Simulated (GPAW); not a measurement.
**SrMoO3 in GPAW: convergence with bands over the usual count**

Input of the first run (bands over the usual count 0.72); the others differ in this setting and in those tied to it:

File run.py:

```python
from ase.dft.bandgap import bandgap
from ase.io import read, write
from ase.units import GPa
from gpaw import GPAW, PW

atoms = read('POSCAR')

calc = GPAW(mode=PW(800),
            xc='PBE',
            kpts={'size': (5, 5, 5), 'gamma': True},
            occupations={'name': 'fermi-dirac', 'width': 0.05},
            nbands=27,
            convergence={'density': 1e-05, 'energy': 1e-05},
            maxiter=100,
            txt='gpaw.txt')
atoms.calc = calc
energy = atoms.get_potential_energy()
forces = atoms.get_forces()
stress = atoms.get_stress()
calc.write('gs.gpw')
write('result.traj', atoms)
print(f'Energy: {energy:.6f} eV')
print('Forces (eV/A):')
print(forces.round(4))
print('Stress (GPa):', (stress / GPa).round(3))
print('Fermi level:', round(calc.get_fermi_level(), 4), 'eV')
print(f'Gap: {bandgap(calc)[0]:.4f} eV, direct: {bandgap(calc, direct=True)[0]:.4f} eV')
```

Contents of POSCAR:

```
SrMoO3
1.0
    4.0805790000      0.0000000000      0.0000000000
    0.0000000000      4.0805790000      0.0000000000
    0.0000000000      0.0000000000      4.0805790000
Mo Sr O
1 1 3
Direct
    0.0000000000      0.0000000000      0.0000000000
    0.5000000000      0.5000000000      0.5000000000
    0.0000000000      0.0000000000      0.5000000000
    0.0000000000      0.5000000000      0.0000000000
    0.5000000000      0.0000000000      0.0000000000
```

Potentials or basis: GPAW PAW data sets (gpaw-data 1.2.1), pw.

Command:

```console
$ OMP_NUM_THREADS=1 python run.py
```

The cell is a database's computed one.

Hardware: 1 thread of Intel(R) Xeon(R) 6975P-C (Granite Rapids), on a shared host.

```tsv
bands over the usual count	energy less the tightest run, at zero smearing (meV/atom)	SCF cycles	CPU time (s)	peak memory (GiB)
0.72	0.00	11	13	0.19
0.8	0.00	11	14	0.2
0.9	0.00	11	19	0.2
1	0.00	11	22	0.2
1.3	0.00	11	26	0.2
1.7	0.00	11	36	0.22
2.5	0.00	11	50	0.24
```

Against the tightest run, the energy stays within 1 meV/atom from 0.72 on. The tightest run that finished is the yardstick and may itself not be fully converged.
